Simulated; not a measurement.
## TiOs

```xyz
2
Lattice="3.0800 0.0000 0.0000 0.0000 3.0800 0.0000 0.0000 0.0000 3.0800" Properties=species:S:1:pos:R:3 pbc="T T T"
Ti    1.5400    1.5400    1.5400
Os    0.0000    0.0000    0.0000
```

Atoms are numbered in the order listed.

The cell is COD entry 1537945, as deposited and not checked against the literature; nothing was relaxed.

Spin–orbit coupling is left out, though it moves levels of the heavy atoms by tenths of an eV or more.

All numbers are computed: DFT, PBE, all-electron LAPW, scalar-relativistic; DFT, PBE, PAW with the program's default frozen-core files, scalar-relativistic.

For LAPW: a Γ-centred 13×13×13 k mesh, Fermi–Dirac smearing of 0.03 eV, basis error target 0.5 meV/atom, no spin polarisation. PAW takes a cutoff of 420 eV at this cell. The runs share mesh, smearing and spin set-up. Values come from LAPW unless marked.

```
Bader charges (from the PAW run) : Ti1 +1.41, Os2 -1.41 e
Volume per atom                  : 98.6 bohr³
```

Give the computed value. Pressure at this cell.

3.52 GPa.

Predict this quantity. Band gap.

none: bands cross the Fermi level, a metal.

Give the computed value. Density of states at the Fermi level (0.2 eV bin).

0.37 states/eV per cell.

Give the computed value. Löwdin charges (with 0.28 e of the cell spilling out of the atomic basis, so their sizes and signs hang on that basis).

Ti1 0.26, Os2 0.03 e.

Time and hardware: of two timed runs behind this (inputs of 2 atoms), the shorter needed 19 s of wall time and the longer 47 s, on one thread of Intel Xeon Platinum 8488C (Sapphire Rapids). Launch command: `dft run input.yaml --threads 1 --pin off --max-ram 2048MiB --backend cpu --events-out ev --progress --plain --runs-dir out`. The hosts were shared, and the program was a development build.
